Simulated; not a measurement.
A relaxation computed with an electronic-structure code, from input to last step.

```yaml
crystal:
  lattice:
    - [3.295004417, 0.0, 0.0]
    - [0.0, 3.295004417, 0.0]
    - [0.0, 0.0, 4.3560253752]
  atoms:
    - { symbol: Al, position: [0.5, 0.5, 0.5] }
    - { symbol: Ga, position: [0.0, 0.0, 0.0] }
    - { symbol: "N", position: [0.5, 0.0, 0.7375388816] }
    - { symbol: "N", position: [0.0, 0.5, 0.2624611184] }
basis:
  ecutwfc: 420
kpoints:
  mp_grid: { grid: [8, 8, 6] }
hamiltonian:
  xc: pbe
scf:
  occupations: { method: gaussian, width: 0.02 }
output:
  forces: true
  stress: true
  eigenvalues: true
relax:
  adjacent_minimum: "off"
  f_tol: 0.008
  max_steps: 40
  cell: { stress_tol: 0.015, fix: [a, b, gamma] }
```

```bash
dft run input.yaml --threads 1 --pin off --max-ram 2560MiB --backend cpu --events-out ev --progress --plain --runs-dir out
```

Method: DFT PBE, scalar-relativistic, plane waves, PAW.

Of 6 frames 5 are shown, positions in Å and forces in eV/Å; the SCF threshold varies from step to step. Steps run on the plane waves of an earlier cell, with a Pulay correction in the pressure. The basis is chosen afresh for the last frame, the zero of the energies, and at times for earlier ones too; energy and pressure step there, also at an unchanged geometry.

```xyz
4
Lattice="3.2950 0.0000 0.0000 0.0000 3.2950 0.0000 0.0000 0.0000 4.3560" Properties=species:S:1:pos:R:3:forces:R:3 pbc="T T T" step=1 free_energy_over_end_meV_per_atom=3.60 pressure_GPa=-9.14
Al    1.6475    1.6475    2.1780    0.0000    0.0000    0.0000
Ga    0.0000    0.0000    0.0000    0.0000    0.0000    0.0000
N     1.6475    0.0000    3.2127    0.0000    0.0000   -0.0392
N     0.0000    1.6475    1.1433    0.0000    0.0000    0.0392
4
Lattice="3.2950 0.0000 0.0000 0.0000 3.2950 0.0000 0.0000 0.0000 4.2992" Properties=species:S:1:pos:R:3:forces:R:3 pbc="T T T" step=2 free_energy_over_end_meV_per_atom=0.25 pressure_GPa=-7.28
Al    1.6475    1.6475    2.1496    0.0000    0.0000    0.0000
Ga    0.0000    0.0000    0.0000    0.0000    0.0000    0.0000
N     1.6475    0.0000    3.1701    0.0000    0.0000   -0.0439
N     0.0000    1.6475    1.1291    0.0000    0.0000    0.0439
4
Lattice="3.2950 0.0000 0.0000 0.0000 3.2950 0.0000 0.0000 0.0000 4.2628" Properties=species:S:1:pos:R:3:forces:R:3 pbc="T T T" step=3 free_energy_over_end_meV_per_atom=-0.59 pressure_GPa=-6.04
Al    1.6475    1.6475    2.1314    0.0000    0.0000    0.0000
Ga    0.0000    0.0000    0.0000    0.0000    0.0000    0.0000
N     1.6475    0.0000    3.1404    0.0000    0.0000    0.0000
N     0.0000    1.6475    1.1225    0.0000    0.0000    0.0000
4
Lattice="3.2950 0.0000 0.0000 0.0000 3.2950 0.0000 0.0000 0.0000 4.2628" Properties=species:S:1:pos:R:3:forces:R:3 pbc="T T T" step=4 free_energy_over_end_meV_per_atom=0.00 pressure_GPa=-6.12
Al    1.6475    1.6475    2.1314    0.0000    0.0000    0.0000
Ga    0.0000    0.0000    0.0000    0.0000    0.0000    0.0000
N     1.6475    0.0000    3.1404    0.0000    0.0000   -0.0005
N     0.0000    1.6475    1.1225    0.0000    0.0000    0.0005
4
Lattice="3.2950 0.0000 0.0000 0.0000 3.2950 0.0000 0.0000 0.0000 4.2600" Properties=species:S:1:pos:R:3:forces:R:3 pbc="T T T" step=6 free_energy_over_end_meV_per_atom=0.00 pressure_GPa=-6.02
Al    1.6475    1.6475    2.1300    0.0000    0.0000    0.0000
Ga    0.0000    0.0000    0.0000    0.0000    0.0000    0.0000
N     1.6475    0.0000    3.1382    0.0000    0.0000   -0.0002
N     0.0000    1.6475    1.1218    0.0000    0.0000    0.0002
```

Time: 27 s on 1 thread of Arm Neoverse V2, on a shared host, peak memory 0.36 GiB.